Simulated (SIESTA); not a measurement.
Crystal: SiO2 (Cristobalite).

```
CELL_PARAMETERS angstrom
4.98200 0.00000 0.00000
0.00000 4.98200 0.00000
0.00000 0.00000 6.96300
ATOMIC_POSITIONS crystal
Si 0.79897 0.20103 0.75000
Si 0.70103 0.70103 0.50000
Si 0.20103 0.79897 0.25000
Si 0.29897 0.29897 0.00000
O 0.10347 0.23989 0.82187
O 0.26011 0.60347 0.07187
O 0.89653 0.76011 0.32187
O 0.73989 0.39653 0.57187
O 0.60347 0.26011 0.92813
O 0.76011 0.89653 0.67813
O 0.39653 0.73989 0.42813
O 0.23989 0.10347 0.17813
```

Program: SIESTA 5.4.2. Alike in all runs: task band structure; no spin polarisation; cell as given; k mesh 6 × 6 × 4; smearing fermi-dirac 0.05 eV; grid cutoff 800 Ry; energy shift 0.003 Ry.

Order these runs on this cell by their pressure, lowest first.
A. level PBE; potentials or basis PseudoDojo 0.4 standard (PBE files), DZP (energy shift 0.003 Ry)
B. level PBEsol; potentials or basis PseudoDojo 0.4 standard (PBEsol files), DZP (energy shift 0.003 Ry)
C. level LDA; potentials or basis PseudoDojo 0.4 standard (LDA files), DZP (energy shift 0.003 Ry)

C (1.3 GPa), B (6.0 GPa), A (8.5 GPa).

Caveats: the cell was measured hot, at 340 K; the basis of atomic orbitals isn't converged, which shifts pressures, moduli and gaps.

Wall times with 12 atoms in the input: LDA band structure, 2.4 min; PBEsol band structure, 2.5 min; PBE band structure, 2.6 min. They ran on one thread of Arm Neoverse V1. Launch command: `siesta < SiO2.fdf > SiO2.out 2>&1`. Each time covers all that its run computed. The hosts were shared with other jobs.
